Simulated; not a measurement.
Crystal: NaYbS2.

```
Yb S Na
1.0
     1.95060    1.12618    6.57867
    -1.95060    1.12618    6.57867
     0.00000   -2.25236    6.57867
Yb S Na
1 2 1
Direct
  0.00000 0.00000 0.00000
  0.74277 0.74277 0.74277
  0.25723 0.25723 0.25723
  0.50000 0.50000 0.50000
```

* Program: an electronic-structure code
* Task: single point
* Functional: PBE
* Potentials or basis: built-in PAW
* Cutoff: 420 eV (not typed: the program's choice for these potentials)
* k mesh: 8 × 8 × 8
* Occupations: fermi-dirac, width 0.05 eV
* Spin: collinear spin, ferromagnetic start
* Starting moments: [1.0, 0.0, 0.0, 0.0] μB

On this cell: pressure 1.8 GPa; largest force 0.006 eV/Å; net moment 0.72 μB per cell; site moments Yb +0.52; S +0.08; Na +0.00 μB; band gap on the k mesh none (metal or under the smearing width).

The same run follows on a disturbed copy (atoms moved at random, drawn with an rms of 0.05 Å):

```xyz
4
Lattice="1.9506 1.1262 6.5787 -1.9506 1.1262 6.5787 0.0000 -2.2524 6.5787" Properties=species:S:1:pos:R:3 pbc="T T T"
Yb   -0.0781    0.0114    0.0064
S    -0.0066    0.0227   14.6331
S    -0.0754   -0.0046    5.0552
Na    0.0465    0.0096    9.8527
```

Q: What changes?

A: The energy (extrapolated to zero smearing) moves by +5.5 meV/atom; pressure 2.0 GPa; largest force 0.384 eV/Å; net moment 0.72 μB per cell; site moments Yb +0.52; S +0.07, +0.08; Na +0.00 μB; band gap on the k mesh none (metal or under the smearing width).

Forces on the atoms (eV/Å):
```
Yb   0.249 -0.027 -0.291
S   -0.230 -0.044  0.172
S    0.124  0.083  0.111
Na  -0.142 -0.012  0.008
```

Stress tensor (GPa, compression positive):
```
 2.04 -0.28 -0.61
-0.28  2.19 -0.14
-0.61 -0.14  1.73
```

Caveats: spin-orbit coupling is left out, which moves the levels of the heavy elements; without U or exact exchange the f levels are misplaced, which can close gaps and shift moments and volumes.

Of two timed runs behind this (PBE single point; inputs of 4 atoms), the shorter took 29 s of wall time and the longer 4.8 min, on one thread of Intel Xeon at 2.3 GHz. Launch command: `dft run input.yaml --threads 1 --pin off --max-ram 3584MiB --backend cpu --events-out ev --progress --plain --runs-dir out`. The hosts were shared, so the times are rough. The program was a development build.
